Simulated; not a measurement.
## K2Te with a K vacancy: do the settings matter for the field gradients?

Cell: a supercell of K2Te (antifluorite type, Fm-3m) built from a computed structure from the Materials Project (it need not be an observed phase), with all atoms left at the host's positions.

```yaml
crystal:
  lattice:
    - [0.00000, 8.18238, 8.18238]
    - [8.18238, 0.00000, 8.18238]
    - [8.18238, 8.18238, 0.00000]
  atoms:
    - { symbol: K, position: [0.37500, 0.37500, 0.87500] }
    - { symbol: K, position: [0.37500, 0.87500, 0.37500] }
    - { symbol: K, position: [0.37500, 0.87500, 0.87500] }
    - { symbol: K, position: [0.87500, 0.37500, 0.37500] }
    - { symbol: K, position: [0.87500, 0.37500, 0.87500] }
    - { symbol: K, position: [0.87500, 0.87500, 0.37500] }
    - { symbol: K, position: [0.87500, 0.87500, 0.87500] }
    - { symbol: K, position: [0.12500, 0.12500, 0.12500] }
    - { symbol: K, position: [0.12500, 0.12500, 0.62500] }
    - { symbol: K, position: [0.12500, 0.62500, 0.12500] }
    - { symbol: K, position: [0.12500, 0.62500, 0.62500] }
    - { symbol: K, position: [0.62500, 0.12500, 0.12500] }
    - { symbol: K, position: [0.62500, 0.12500, 0.62500] }
    - { symbol: K, position: [0.62500, 0.62500, 0.12500] }
    - { symbol: K, position: [0.62500, 0.62500, 0.62500] }
    - { symbol: Te, position: [0.00000, 0.00000, 0.00000] }
    - { symbol: Te, position: [0.00000, 0.00000, 0.50000] }
    - { symbol: Te, position: [0.00000, 0.50000, 0.00000] }
    - { symbol: Te, position: [0.00000, 0.50000, 0.50000] }
    - { symbol: Te, position: [0.50000, 0.00000, 0.00000] }
    - { symbol: Te, position: [0.50000, 0.00000, 0.50000] }
    - { symbol: Te, position: [0.50000, 0.50000, 0.00000] }
    - { symbol: Te, position: [0.50000, 0.50000, 0.50000] }
```

Atoms are numbered from 1 in the order listed; like atoms form one site, named after its first atom.

Reference run. All values are calculated (DFT, PBE, plane waves and PAW, scalar-relativistic, 420 eV cutoff, Γ-centred 2×2×2 k-points, Fermi–Dirac smearing 0.01 eV, cell charge -1), not measured.

Question: The input is changed as follows: `hamiltonian.hubbard`: not typed → {sites: [{species: Te, l: p, u_eff: 40.0}]}; `scf.max_iter`: not typed → 80. What happens to V_zz (10²¹ V/m²) and η?

Answer: 

```
site  atom  V_zz reference  η reference  V_zz changed  η changed
  K1     1            0.24         0.24         -0.43       0.26
  K9     9            0.27         0.61         -0.71       0.03
Te16    16            1.83         0.00          0.40       0.00
Te19    19           -6.19         0.00          2.23       0.00
```

The largest change of V_zz along a kept axis is on Te19, from -6.19 to 2.23. In per cent, |V_zz| changes by -78 on Te (all sites that start above 0.5, bar those whose gradient vanishes or changes sign or whose main axis turns by over 40°). V_zz changes sign on Te19 (same axis). On K9, K1 the largest principal value lies along another axis in the second run, so the two V_zz can't be compared directly. Sites without a gradient aren't listed. At these positions the changed run has forces up to 0.8 eV/Å, so its atoms aren't at their own equilibrium. SCF iterations: 9 and 9. The changed input holds an enormous U, so its numbers aren't properties of the crystal.

On the reference run: The defect repeats with the cell of 23 atoms, so it feels its images: sites between two images don't show the values beside a lone defect, and zeros or small values of η there can come from the images' arrangement. A uniform background compensates the cell's charge. Without spin–orbit coupling the gradients at and beside Te can be off by some per cent, at some sites by more. The neighbours have not yet relaxed around the defect (largest force 0.30 eV/Å), so a real crystal will differ.

Of two timed runs behind this (inputs of 23 atoms), the shorter took 63 s of wall time and the longer 70 s, on one thread of Arm Neoverse V1. Launch command: `dft run input.yaml --threads 1 --pin off --max-ram 3072MiB --backend cpu --events-out ev --progress --plain --runs-dir out`. The machines were shared with other jobs. The program was a development build.
